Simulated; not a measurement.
Gradients around a point defect in GaN with Pb replacing Ga

Defect: Pb replacing Ga, cell charge -1, 32 atoms; a supercell of GaN (wurtzite type, P6_3mc) built from a COD entry, with the ions relaxed around the defect (PBE).

Space group P3m1 (No. 156); a = 6.3600, c = 10.3320 Å, γ = 120.00°.

| site | Wyckoff | site symmetry | x | y | z |
| --- | --- | --- | --- | --- | --- |
| Pb | 1a | 3m. | 0.0000 | 0.0000 | 0.0200 |
| Ga2 | 1a | 3m. | 0.0000 | 0.0000 | 0.4782 |
| Ga3 | 3d | .m. | 0.0054 | 0.5027 | 0.9936 |
| Ga4 | 3d | .m. | 0.9962 | 0.4981 | 0.5014 |
| Ga9 | 3d | .m. | 0.1713 | 0.8287 | 0.2577 |
| Ga10 | 3d | .m. | 0.1660 | 0.8340 | 0.7391 |
| Ga15 | 1c | 3m. | 0.6667 | 0.3333 | 0.2440 |
| Ga16 | 1c | 3m. | 0.6667 | 0.3333 | 0.7514 |
| N17 | 1a | 3m. | 0.0000 | 0.0000 | 0.2681 |
| N18 | 1a | 3m. | 0.0000 | 0.0000 | 0.6770 |
| N19 | 3d | .m. | 0.0028 | 0.5014 | 0.1844 |
| N20 | 3d | .m. | 0.9933 | 0.4966 | 0.6861 |
| N25 | 3d | .m. | 0.1748 | 0.8252 | 0.4456 |
| N26 | 3d | .m. | 0.1792 | 0.8208 | 0.9221 |
| N31 | 1c | 3m. | 0.6667 | 0.3333 | 0.4323 |
| N32 | 1c | 3m. | 0.6667 | 0.3333 | 0.9395 |

One atom of each set is listed.

Level of theory: DFT, PBE, plane waves and PAW, scalar-relativistic, 420 eV cutoff, Γ-centred 4×4×2 k-points, Fermi–Dirac smearing 0.01 eV, cell charge -1.

V_zz is the principal component of the electric field gradient with the largest magnitude, η = (V_xx − V_yy)/V_zz and C_Q = eQV_zz/h.

Moments used: Q(14N) = 20.44 mb; Q(69Ga) = 171.0 mb. A dash for C_Q marks nuclei without such a moment.

The last gradient column comes from a run on the pure host: its own cell of 4 atoms at the same lattice, PBE, 12×12×7 k-points, ions relaxed with PBE. Small differences can come from the two k-meshes. Its pressure is 7 GPa.

(1) List the sites by distance from the defect with their parameters.

Answers

(1) The run is not spin-polarised.

```tsv
site	atoms alike	distance (Å)	V_zz (10²¹ V/m²)	η	C_Q (MHz)	V_zz (η) in the pure host
Pb	1	0.00	-12.53	0.00	–	Ga 0.42 (0.00)
N26	3	2.22	-2.32	0.08	-1.14	0.024 (0.00)
N17	1	2.56	-5.63	0.00	-2.78	0.024 (0.00)
Ga9	3	3.10	-4.61	0.17	-19.1	0.42 (0.00)
Ga3	3	3.19	3.98	0.40	16.5	0.42 (0.00)
Ga10	3	3.43	-2.58	0.75	-10.7	0.42 (0.00)
N18	1	3.54	-0.71	0.00	-0.350	0.024 (0.00)
N19	3	3.61	0.32	0.51	0.160	0.024 (0.00)
N32	1	3.76	-0.12	0.00	-0.060	0.024 (0.00)
N31	1	5.62	0.22	0.00	0.111	0.024 (0.00)
Ga4	3	5.90	1.53	0.42	6.33	0.42 (0.00)
```

The nearest sites are listed, then the nearest (where missing) and the farthest of each element: 11 of 16 sites, with |V_zz| up to 2.07 on the others.

Against the pure host, among the host's own atoms, the gradient tensor moves most on N17 at 2.56 Å, by 5.66 along its most changed direction (V_zz from 0.024 to -5.63); on Ga4, the farthest listed (5.90 Å), it moves by 1.50. On Ga9, Ga10 and Ga4 the largest value lies along another axis than in the host, so the two V_zz can't be compared directly.

The impurity has 4 N at 2.22–2.56 Å.

The defect repeats with the cell of 32 atoms, so it feels its images. Ga3, N19, N32, N31 and Ga4 lie about as near to a second image as to the first, so V_zz and η there (zeros too) aren't those beside a lone defect. The relaxation keeps the site symmetry 3m of the start, so the impurity can move only along its axis; a start off the site could end lower. A uniform background compensates the cell's charge. Spin–orbit coupling is left out, which by the program's warning shifts gradients at and beside heavy atoms such as Pb by some per cent, and by up to a factor of two. With a gap of 0.6 eV on this mesh, small gradients can still move by 0.1 × 10²¹ V/m² or more as the k-mesh gets denser. The cell keeps the host's lattice, and with the defect in it the PBE pressure is 14 GPa (in a charged cell this depends on the convention for the mean potential).

The relaxation (9 steps) took 7.9 min of wall time (7.9 min of CPU time) and 1.1 GiB at its peak, on 1 thread of Arm Neoverse V2 (aarch64; 8 cores open to the job, memory cap 3.0 GiB, no GPU), a shared host with a load of 0.4 a core.
